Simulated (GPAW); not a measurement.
Here is a GPAW 26.7.0 calculation.

Contents of run.py:

```python
from ase import Atoms
from ase.dft.bandgap import bandgap
from ase.io import write
from ase.units import GPa
from gpaw import GPAW, PW, setup_paths

setup_paths.insert(0, '.')

atoms = Atoms(['Pb', 'Fe', 'O', 'O', 'O'],
              cell=[[3.947544, 0.0, 0.0],
                    [0.0, 3.947544, 0.0],
                    [0.0, 0.0, 3.947544]],
              scaled_positions=[[0.0, 0.0, 0.0],
                                [0.5, 0.5, 0.5],
                                [0.0, 0.5, 0.5],
                                [0.5, 0.0, 0.5],
                                [0.5, 0.5, 0.0]],
              pbc=True)
atoms.set_initial_magnetic_moments([0.0, 3.0, 0.0, 0.0, 0.0])

calc = GPAW(mode=PW(800),
            xc='PBEsol',
            kpts={'size': (6, 6, 6), 'gamma': True},
            occupations={'name': 'fermi-dirac', 'width': 0.05},
            setups={'Fe': ':d,1.0'},
            nbands=36,
            convergence={'density': 1e-05, 'energy': 1e-05},
            maxiter=150,
            txt='gpaw.txt')
atoms.calc = calc
energy = atoms.get_potential_energy()
forces = atoms.get_forces()
stress = atoms.get_stress()
calc.write('gs.gpw')
write('result.traj', atoms)
print(f'Energy: {energy:.6f} eV')
print('Forces (eV/A):')
print(forces.round(4))
print('Stress (GPa):', (stress / GPa).round(3))
print('Moments:', calc.get_magnetic_moments().round(3))
print('Fermi level:', round(calc.get_fermi_level(), 4), 'eV')
print(f'Gap: {bandgap(calc)[0]:.4f} eV, direct: {bandgap(calc, direct=True)[0]:.4f} eV')

path = atoms.cell.bandpath('GXMGRX,MR', npoints=100, eps=1e-4)
bs_calc = calc.fixed_density(kpts=path, symmetry='off', nbands=53,
                             convergence={'bands': 'CBM+6.0', 'eigenstates': 1e-6}, txt='bands.txt')
bs = bs_calc.band_structure()
bs.write('bs.json')
print(f'Gap on the path: {bandgap(bs_calc)[0]:.4f} eV')
```

Potentials or basis: PAW data sets generated in the run's folder for this functional, pw.

Command:

```bash
$ gpaw-setup -f PBEsol Fe O Pb
$ OMP_NUM_THREADS=1 python run.py
```

**Question.** Estimate the pressure.

**Answer.** -10.2 GPa.

**Question.** What does it give for the net moment?

**Answer.** 4.04 μB per cell.

Levels at the corners of the path, in eV from the Fermi level:
Spin up:
| point | band 18 | band 19 | band 20 | band 21 | band 22 | band 23 | band 24 | band 25 | band 26 |
| --- | --- | --- | --- | --- | --- | --- | --- | --- | --- |
| Γ | -1.58 | -1.58 | -1.58 | -1.32 | -1.32 | -1.32 | 7.53 | 7.53 | 7.53 |
| X | -1.40 | -1.40 | -1.19 | -1.19 | -0.18 | -0.13 | 2.96 | 6.35 | 6.35 |
| M | -1.67 | -1.05 | -1.05 | -0.48 | -0.17 | 2.07 | 5.05 | 5.05 | 5.11 |
| Γ | -1.58 | -1.58 | -1.58 | -1.32 | -1.32 | -1.32 | 7.53 | 7.53 | 7.53 |
| R | -2.35 | -0.53 | -0.53 | -0.53 | 2.08 | 2.08 | 6.61 | 6.61 | 6.61 |
| X | -1.40 | -1.40 | -1.19 | -1.19 | -0.18 | -0.13 | 2.96 | 6.35 | 6.35 |
| M | -1.67 | -1.05 | -1.05 | -0.48 | -0.17 | 2.07 | 5.05 | 5.05 | 5.11 |
| R | -2.35 | -0.53 | -0.53 | -0.53 | 2.08 | 2.08 | 6.61 | 6.61 | 6.61 |
Spin down:
| point | band 16 | band 17 | band 18 | band 19 | band 20 | band 21 |
| --- | --- | --- | --- | --- | --- | --- |
| Γ | -1.09 | -1.09 | -1.09 | 0.08 | 0.08 | 0.08 |
| X | -0.87 | -0.87 | 0.08 | 0.21 | 0.94 | 1.42 |
| M | -2.48 | -1.43 | -0.06 | 1.48 | 1.48 | 1.64 |
| Γ | -1.09 | -1.09 | -1.09 | 0.08 | 0.08 | 0.08 |
| R | -0.10 | -0.10 | -0.10 | 1.42 | 1.42 | 1.42 |
| X | -0.87 | -0.87 | 0.08 | 0.21 | 0.94 | 1.42 |
| M | -2.48 | -1.43 | -0.06 | 1.48 | 1.48 | 1.64 |
| R | -0.10 | -0.10 | -0.10 | 1.42 | 1.42 | 1.42 |

Caveat: spin-orbit coupling is left out, which moves the levels of the heavy elements; a cell with one magnetic atom can't hold antiferromagnetic order, which such compounds often take. The state reached can hang on the start; a lower one may exist.

Timing: the PBEsol+U band structure behind this (5 atoms in its input) took 7.5 min of wall time on one thread of Arm Neoverse V1. The host was shared with other jobs, which can slow a run.
